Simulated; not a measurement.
## InP: Zn on an In site

Computed with DFT PBE, scalar-relativistic, plane waves, PAW. Settings: 420 eV cutoff, 2×2×2 k-mesh, Gaussian smearing of 0.02 eV, collinear spin in charge 0 alone.

Host crystal, relaxed:

```cif
data_structure
_symmetry_space_group_name_H-M 'P 1'
_symmetry_Int_Tables_number 1
_cell_length_a 4.2142
_cell_length_b 4.2142
_cell_length_c 4.2142
_cell_angle_alpha 60.000
_cell_angle_beta 60.000
_cell_angle_gamma 60.000
_cell_volume 52.92
loop_
_atom_site_label
_atom_site_type_symbol
_atom_site_fract_x
_atom_site_fract_y
_atom_site_fract_z
_atom_site_occupancy
In1 In 0.00000 0.00000 0.00000 1
P1 P 0.75000 0.75000 0.75000 1
```

Supercell of 54 atoms, rows in host cell vectors: 0 0 -3; 0 -3 0; -3 0 0. Atoms relax at the host's cell from a start displaced at random by 0.06 Å near the defect, so other minima may exist. The cell is small, so energies carry finite-size errors of tenths of an eV. The host's Kohn–Sham gap is 0.44 eV. Atoms are taken from and returned to the elements' standard states. Charged cells are corrected for image charges with the computed static dielectric tensor (mean 15.1) and aligned with the host's potential at far atoms (alignment terms reach 0.09 eV). No band-filling term is added, and the Fermi level counts from the host's valence band top.

Starting moments were lost in some runs.

Defect: Zn on an In site set at (0.000, 0.000, 0.000) of the host cell. Before relaxation its nearest neighbours are 4 P at 2.58 Å.

```json
{"charge": "0", "E_f at the valence band top (eV)": "0.63", "over the neutral state (eV)": "0.00", "moment (μB)": "0.00", "largest move (Å)": "0.14", "atoms near the site": "1 P at 2.43 Å, 3 P at 2.44 Å"}
{"charge": "-1", "E_f at the valence band top (eV)": "0.73", "over the neutral state (eV)": "0.10", "moment (μB)": "0.00", "largest move (Å)": "0.14", "atoms near the site": "4 P at 2.44 Å"}
```

Among the charges computed the stable one is 0 at the valence band top, changing to -1 at 0.10 eV. In charge 0 the cell has partly filled bands: a level of the defect may be part filled, the carrier may sit in the host's bands, or levels may cross between the k points, so transitions that involve it are doubtful.

Cost: 3 runs of about 2.5 core-hours in all, on Intel Xeon Processor @ 2.50GHz (Skylake/Cascade Lake) (shared hosts).